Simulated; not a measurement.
**Fe: the effect of functional**

Crystal: Fe.

```
CELL_PARAMETERS angstrom
-1.41354 1.41354 1.41354
1.41354 -1.41354 1.41354
1.41354 1.41354 -1.41354
ATOMIC_POSITIONS crystal
Fe 0.00000 0.00000 0.00000
```

The cell isn't the ideal one: volume scaled by 0.94.

Alike in all runs:

- Program: an electronic-structure code
- Task: single point
- Potentials or basis: all-electron LAPW, scalar-relativistic
- Basis error allowed: 0.001 eV/atom
- k mesh: 13 × 13 × 13
- Occupations: fermi-dirac, width 0.05 eV
- Spin: collinear spin, ferromagnetic start
- Starting moments: [3.0] μB

Question: One run gave: pressure -17.7 GPa; moment 2.09 μB. Which functional did it use?
A. PBEsol
B. LDA
C. r2SCAN

Answer: B.

```tsv
functional	cutoff	pressure (GPa)	moment (μB)
LDA	317 eV (chosen from the basis error)	-17.7	2.09
PBEsol	317 eV (chosen from the basis error)	-9.4	2.12
r2SCAN	318 eV (chosen from the basis error)	9.1	2.64
```

Wall times: LDA single point, 8.3 s; PBEsol single point, 8.5 s; r2SCAN single point, 18 s. They ran on 2 threads of Intel Xeon Platinum 8259CL (Skylake/Cascade Lake). The times give a sense of scale, and aren't a controlled comparison. The hosts were shared, and the program was a development build.
